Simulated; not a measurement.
All numbers below come from an electronic-structure code, DFT PBE, scalar-relativistic, plane waves, PAW. Settings: cutoff 420 eV, Γ-centred meshes spaced at most about 0.3 Å⁻¹ (2π included), Gaussian smearing. No spin polarisation.

All energies are static (0 K, no zero-point motion).

Two forms of Y₂AlN₃ were relaxed alike.

A.

```cif
data_structure
_symmetry_space_group_name_H-M 'P-3m1'
_symmetry_Int_Tables_number 164
_cell_length_a 3.3149
_cell_length_b 3.3149
_cell_length_c 7.9776
_cell_angle_alpha 90.000
_cell_angle_beta 90.000
_cell_angle_gamma 120.000
_cell_volume 75.92
loop_
_atom_site_label
_atom_site_type_symbol
_atom_site_symmetry_multiplicity
_atom_site_Wyckoff_symbol
_atom_site_fract_x
_atom_site_fract_y
_atom_site_fract_z
_atom_site_occupancy
Y1 Y 2 d 0.33333 0.66667 0.68186 1
Al1 Al 1 a 0.00000 0.00000 0.00000 1
N1 N 2 d 0.33333 0.66667 0.14008 1
N2 N 1 b 0.00000 0.00000 0.50000 1
```

B.

```cif
data_structure
_symmetry_space_group_name_H-M 'I4/mmm'
_symmetry_Int_Tables_number 139
_cell_length_a 3.3895
_cell_length_b 3.3895
_cell_length_c 13.7662
_cell_angle_alpha 90.000
_cell_angle_beta 90.000
_cell_angle_gamma 90.000
_cell_volume 158.15
loop_
_atom_site_label
_atom_site_type_symbol
_atom_site_symmetry_multiplicity
_atom_site_Wyckoff_symbol
_atom_site_fract_x
_atom_site_fract_y
_atom_site_fract_z
_atom_site_occupancy
Y1 Y 4 e 0.50000 0.50000 0.15822 1
Al1 Al 2 a 0.00000 0.00000 0.00000 1
N1 N 4 e 0.50000 0.50000 0.34898 1
N2 N 2 b 0.50000 0.50000 0.00000 1
```

Task: Which would you expect to be lower, and how large is the difference?

Result: A is lower, by 79 meV/atom. A has Y and Al ordered on rock salt sites, space group P-3m1 (No. 164), 12.7 Å³/atom and a gap of 0.51 eV on its mesh; B has Y and Al ordered on rock salt sites, space group I4/mmm (No. 139), 13.2 Å³/atom and a gap of 0.54 eV. Counting N atoms around Al and Y (those within 1.25 times the shortest such distance or 1.15 times the sum of covalent radii; a plus sign parts nearer from farther groups), A has Y 6, Al 6 and B has Y 1+4+1, Al 2+4. The denser one is the lower, and pressure would at first widen the difference. In A, Y has 6 N at 2.38–2.40 Å and 3 Al at 3.18 Å; Al has 6 N at 2.22 Å and 6 Y at 3.18 Å; N on a site of symmetry 3m has 3 Al at 2.22 Å and 3 Y at 2.38 Å; 1 more site not described. In B, Y is surrounded by 1 N at 2.18 Å, 4 N at 2.40 Å, 1 N at 2.63 Å and 4 Al at 3.24 Å; Al is surrounded by 2 N at 2.08 Å, 4 N at 2.40 Å and 8 Y at 3.24 Å; around N on a site of symmetry 4mm lie 1 Al at 2.08 Å, 4 Y at 2.40 Å and 1 Y at 2.63 Å; 1 more site not described. Both come from invented guesses. Shaken at random and relaxed again, A came back. The lowest form computed isn't among them: it has Y and Al ordered on wurtzite sites, space group Cmc2_1 (No. 36), 15.0 Å³/atom, is reached from a Materials Project cell and lies 92 meV/atom below the best shown.

Kohn–Sham gaps at this level usually fall short of measured ones. Cells without such a test can be saddle points. Some structure types and database cells were kept out of the candidates from the start, so a known form may be missing.
